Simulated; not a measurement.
# NbRu: equation of state with HSE06

NbRu:

```
Ru Nb
1.0
     3.00000    0.00000    0.00000
     0.00000    3.00000    0.00000
     0.00000    0.00000    3.38000
Ru Nb
1 1
Cartesian
  1.5000 1.5000 1.6900
  0.0000 0.0000 0.0000
```

```
Program             : unnamed code
Task                : equation of state
Functional          : HSE06
Potentials or basis : built-in PAW
Cutoff              : 420 eV
Density cutoff      : 1680 eV
k mesh              : 6 × 6 × 6
Occupations         : fermi-dirac, width 0.05 eV
Spin                : no spin polarisation
```

The equilibrium volume is 15.54 Å³/atom and the bulk modulus at fixed shape and positions is 262 GPa. The pressure derivative of the bulk modulus is 3.9.

Energy against volume, from the lowest point:
```csv
volume (Å³/atom),energy (meV/atom)
14.297,93.33
14.602,51.44
14.906,22.77
15.210,5.97
15.514,0.00
15.818,3.89
16.123,16.67
```

All runs of the series together: 3.8 min on 2 threads of AMD EPYC 7R13 Processor (Zen 3), with other jobs on the host.

Caveat: the cell was scaled at fixed shape and fractional positions, which overstates the stiffness of a crystal with free parameters, most of all of layers and chains; the PAW data sets were made with another functional, which shifts forces and pressure a little.
